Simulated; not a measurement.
**Varying the input for K$_{2}$Se**

All trials start from this input:

```yaml
crystal:
  lattice:
    - [0.0, 3.838, 3.838]
    - [3.838, 0.0, 3.838]
    - [3.838, 3.838, 0.0]
  atoms:
    - { symbol: K, position: [0.25, 0.25, 0.25] }
    - { symbol: K, position: [0.75, 0.75, 0.75] }
    - { symbol: Se, position: [0.0, 0.0, 0.0] }
basis:
  ecutwfc: 420
kpoints:
  mp_grid: { grid: [4, 4, 4] }
hamiltonian:
  xc: pbe
scf:
  occupations: { method: gaussian, width: 0.1 }
output:
  forces: true
  stress: true
  eigenvalues: true
```

Command:

```bash
dft run input.yaml --threads 1 --pin off --max-ram 1331MiB --backend cpu --events-out ev --progress --plain --runs-dir out
```

The run converges in 6 SCF iterations on 8 irreducible k-points: pressure 0.46 GPa, gap on the sampled k-points 2.15 eV.

The inputs are trials, many of them unsound on purpose. Their numbers show the effect of the settings and aren't properties of the material. Each trial's input is given as a difference from the reference's; energies are extrapolated to zero smearing where there is one, and pressure is positive in compression.

Question: Trial 1:

```diff
 hamiltonian:
+  dispersion: d3bj
 scf:
-  occupations: { method: gaussian, width: 0.1 }
+  occupations: { method: methfessel_paxton, width: 0.25 }
+  n_extra_bands: 2
```

What does the program give?

Answer: The run converges in 7 SCF iterations on 8 irreducible k-points: pressure -0.45 GPa, gap on the sampled k-points 2.15 eV.

Question: Trial 2:

```diff
 basis:
-  ecutwfc: 420
+  ecutwfc: 360
 kpoints:
-  mp_grid: { grid: [4, 4, 4] }
+  mp_grid: { grid: [2, 2, 2], shift: [0.5, 0.5, 0] }
 scf:
-  occupations: { method: gaussian, width: 0.1 }
+  occupations: { method: fermi_dirac, width: 0.034 }
+  mixing: { q_tf: 0.52 }
+  initial_density: { chi_scale: 0, normalization: atom }
+  max_iter: 96
```

How does this run end?

Answer: The run converges in 7 SCF iterations on 3 irreducible k-points: energy 10.4 meV per atom below the reference, pressure 0.43 GPa, gap on the sampled k-points 3.52 eV. It warns that the cutoff lies under the recommended one, 420 eV for these potentials; that the mesh lowers the symmetry.

Wall-clock times with 3 atoms in the input: PBE single point (2 runs), 1.9 to 3 s each; PBE+D3(BJ) single point, 3.1 s. They ran on one thread (processor not recorded). This isn't a like-for-like benchmark. The program was a development build.
